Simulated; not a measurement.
YHg:

```xyz
2
Lattice="3.6800 0.0000 0.0000 0.0000 3.6800 0.0000 0.0000 0.0000 3.6800" Properties=species:S:1:pos:R:3 pbc="T T T"
Hg    0.0000    0.0000    0.0000
Y     1.8400    1.8400    1.8400
```

| Quantity | Value |
| --- | --- |
| Program | unnamed code |
| Task | single point |
| Functional | PBE |
| Potentials or basis | built-in PAW |
| Cutoff | 420 eV (not typed: the program's choice for these potentials) |
| k mesh | 7 × 7 × 7 |
| Occupations | fermi-dirac, width 0.05 eV |
| Spin | no spin polarisation |

On this cell: pressure 2.7 GPa; largest force zero by symmetry; band gap on the k mesh none (metal or under the smearing width).

The same run follows on a disturbed copy (atoms moved at random, drawn with an rms of 0.05 Å):

```xyz
2
Lattice="3.6800 0.0000 0.0000 0.0000 3.6800 0.0000 0.0000 0.0000 3.6800" Properties=species:S:1:pos:R:3 pbc="T T T"
Hg    0.0004    0.0667    0.0371
Y     1.8624    1.7996    1.8917
```

Question: What does the disturbed cell give?

Answer: The energy (extrapolated to zero smearing) moves by +8.5 meV/atom; pressure 2.9 GPa; largest force 0.302 eV/Å; band gap on the k mesh none (metal or under the smearing width).

Forces on the atoms (eV/Å):
```
Hg   0.062 -0.292  0.042
Y   -0.062  0.292 -0.042
```

Stress tensor (GPa, compression positive):
```
 2.98 -0.09  0.01
-0.09  2.81 -0.06
 0.01 -0.06  2.98
```

Run times: of two timed runs behind this (PBE single point; inputs of 2 atoms), the shorter took 0.78 s of wall time and the longer 11 s, on 2 threads of Arm Neoverse V1. Launch command: `dft run input.yaml --threads 2 --pin off --max-ram 5120MiB --backend cpu --events-out ev --progress --plain --runs-dir out`. The hosts were shared with other jobs. The program was a development build.
